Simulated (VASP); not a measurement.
The band gap of 6 crystals: PBE beside revPBE

Computed band gap (eV) at each level. Gaps hold for the cell as given (a database cell, not always the measured one). They are the smaller of the mesh's gap and, where one was run, the band path's. Brackets give the space group and the cell's volume in Å³ per atom. Not every cell is the stable form of its formula. Spin polarisation and spin-orbit coupling are off unless named.

- PBE: VASP (PAW files made for PBE); cutoffs 500 to 520 eV; k meshes of 64 to 1000 points
- revPBE: VASP (PAW files made for PBE); cutoff 520 eV; k meshes of 64 to 1000 points

| crystal | PBE | revPBE |
| --- | --- | --- |
| Mg3Sb2 (P-3m1, 5 atoms; 26.34) | 0.27 | 0.31 |
| TiO2 (I4_1/amd, 6 atoms; 11.35) | 2.10 | 2.13 |
| ZrO2 (Pca2_1, 12 atoms; 11.28) | 3.87 | 3.90 |
| HfO2 (P2_1/c, 12 atoms; 11.53) | 4.11 | 4.17 |
| SiO2 (P4_12_12, 12 atoms; 14.40) | 5.76 | 5.99 |
| Al2O3 (R-3c, 10 atoms; 8.50) | 6.22 | 6.29 |

Question: How do the values move from PBE?

Answer: revPBE lies above PBE in 6 of 6 crystals, with a median shift of +0.05 eV (+0.03 eV for TiO2 to +0.23 eV for SiO2); a straight line gives revPBE ≈ 1.02 × PBE + 0.00 eV with a scatter of 0.06 eV. The figures use the values as printed. No column holds spin-orbit coupling, which bears on the band edges of Mg3Sb2, HfO2. Columns can differ in potentials, cutoffs and task within a row, which adds scatter of its own.

Wall-clock times: PBE single point (12 atoms), 3.7 min; PBE band structure (5 runs, 5 to 12 atoms), 2.4 to 18 min each; revPBE band structure (6 runs, 5 to 12 atoms), 64 s to 18 min each. They ran on one MPI rank of various AMD EPYC and Intel Xeon processors. Launch command: `mpirun -np 1 vasp_std > vasp.out`. This isn't a like-for-like benchmark. The hosts were shared with other jobs, which can slow a run.
